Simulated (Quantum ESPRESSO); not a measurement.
## CoPd under changes of volume

One of the cells (13.473 Å³/atom); the others are scaled copies at fixed shape and fractional positions:

```xyz
2
Lattice="1.3459 0.7771 4.2939 -1.3459 0.7771 4.2939 0.0000 -1.5541 4.2939" Properties=species:S:1:pos:R:3 pbc="T T T"
Pd    0.0000    0.0000    6.4409
Co    0.0000    0.0000    0.0000
```

The cell comes from a database or a generator and needn't be the stable form of this composition.

- Program: Quantum ESPRESSO 7.5
- Functional: PBEsol
- Potentials or basis: GBRV 1.5 PBEsol
- Cutoff: 762 eV
- Density cutoff: 6095 eV
- k mesh: 11 × 11 × 11
- Occupations: fermi-dirac, width 0.05 eV
- Spin: collinear spin, ferromagnetic start
- Starting moments: [0.0, 2.0] μB

```tsv
volume (Å³/atom)	energy over the lowest point (meV/atom)	pressure (GPa)	moment (μB per cell)
12.665	0.34	2.5	2.19
12.934	0.00	-2.0	2.19
13.203	?	?	?
13.473	20.06	-9.6	2.20
13.742	38.83	-12.7	2.20
14.012	62.50	-15.4	2.21
14.281	90.46	-17.8	2.21
```

Q: What does the run at 13.203 Å³/atom give?

A: Energy over the lowest point 6.86 meV/atom; pressure -6.0 GPa; moment 2.20 μB per cell.

Worked out: A Birch-Murnaghan fit of order 3 (a polynomial in V^(-2/3)) to the other rows has its minimum at 12.81 Å³/atom with B0 = V·E''(V) = 216 GPa and B' = 5.1 at fixed shape and positions, which overstates the stiffness. It gives 6.85 meV/atom at 13.203 Å³/atom, against the run's 6.86, and -dE/dV = -6.0 GPa, against -6.0. A straight line through the other rows of the moment, of slope 0.0138 μB per Å³/atom, gives 2.20 μB, against the run's 2.20.

Energies are extrapolated to zero smearing.

Run times: 7 timed runs behind this (PBEsol single point; inputs of 2 atoms) needed 4.6 to 4.9 min of wall time each (median 4.7 min), on 2 MPI ranks of Arm Neoverse V1. Launch command: `OMP_NUM_THREADS=1 mpirun -n 2 pw.x -nk 2 -in pw.in > pw.out`. The hosts were shared with other jobs.
